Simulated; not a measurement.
A point defect in C

All numbers below come from DFT PBE+D3(BJ), scalar-relativistic, plane waves, PAW. Settings: 420 eV cutoff, 5×5×5 k-mesh, Gaussian smearing of 0.10 eV, no spin polarisation.

Host crystal, relaxed:

```
C
1.0
     2.46474    0.00000    0.00000
    -1.23237    2.13453    0.00000
     0.00000    0.00000    3.56743
C
2
Cartesian
  0.0000 1.4230 0.0000
  1.2324 0.7115 0.0000
```

Supercell of 18 atoms, rows in host cell vectors: 1 -1 -1; -2 -1 -1; 1 2 -1. Atoms relax at the host's cell, keeping the symmetry that the supercell leaves at the site. The cell is small, so energies carry finite-size errors of tenths of an eV. The host is a metal. Atoms are taken from and returned to the elements' standard states.

The defect is a foreign atom on a C site at (0.333, 0.667, 0.000) of the host cell.

| charge | E_f at the valence band top (eV) | moment (μB) | largest move (Å) | atoms near the site |
| --- | --- | --- | --- | --- |
| 0 | 4.47 | 0.00 | 1.04 | 3 C at 1.75 Å |

Problem. Which element is it? Judge by the nearest distance in charge 0 and covalent radii.
A. Bi
B. Si
C. Hf
D. Sc
E. F

Solution. B. The nearest neighbour is C at 1.75 Å, and the summed covalent radii with C are 2.24 Å for Bi, 1.33 Å for F, 2.51 Å for Hf, 2.46 Å for Sc, 1.87 Å for Si, so Si fits best. Bonds can miss such sums by a tenth of an ångström or more.

This form isn't the element's structure at ambient conditions.

Wall times with 18 atoms in the input, where recorded: PBE+D3(BJ) single point, 2.2 s on 4 threads of Arm Neoverse V2; PBE+D3(BJ) relaxation, 1.7 min on 4 threads of Intel Xeon Platinum 8259CL (Skylake/Cascade Lake). The times give a sense of scale, and aren't a controlled comparison. The machines were shared, so the times are rough. The program was a development build.
